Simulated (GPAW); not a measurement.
In2O3, 10 atoms in the cell. The typed cell holds 10 atoms: a = 5.817 Å, b = 5.358 Å, c = 5.892 Å, α = 54.78°, β = 55.17°, γ = 55.95°.  The cell isn't the ideal one: all atoms moved at random, sigma 0.05 Å a component, cell strained at random, sigma 0.06.

| Quantity | Value |
| --- | --- |
| Program | GPAW 26.7.0 |
| Task | single point |
| Functional | LDA |
| Potentials or basis | the program's PAW data sets (release 1.2.1) made for this functional |
| Cutoff | 600 eV |
| Basis | pw |
| k mesh | 3 × 3 × 3 |
| Occupations | fermi-dirac, width 0.05 eV |
| Spin | no spin polarisation |
| Maxiter | 120 |
| Convergence | default |

Potentials or basis: the program's PAW data sets (release 1.2.1) made for this functional, pw.

Command:

```console
$ OMP_NUM_THREADS=1 python run.py
```

Hardware: 1 thread of Arm Neoverse V1, with other jobs on the host.

Estimate the wall time of this run.

Wall time 110 s on 1 thread of Arm Neoverse V1, on a shared host, peak memory 0.29 GiB. Counts: scf iterations 11, plane waves 3875, bands 69, k points 14.
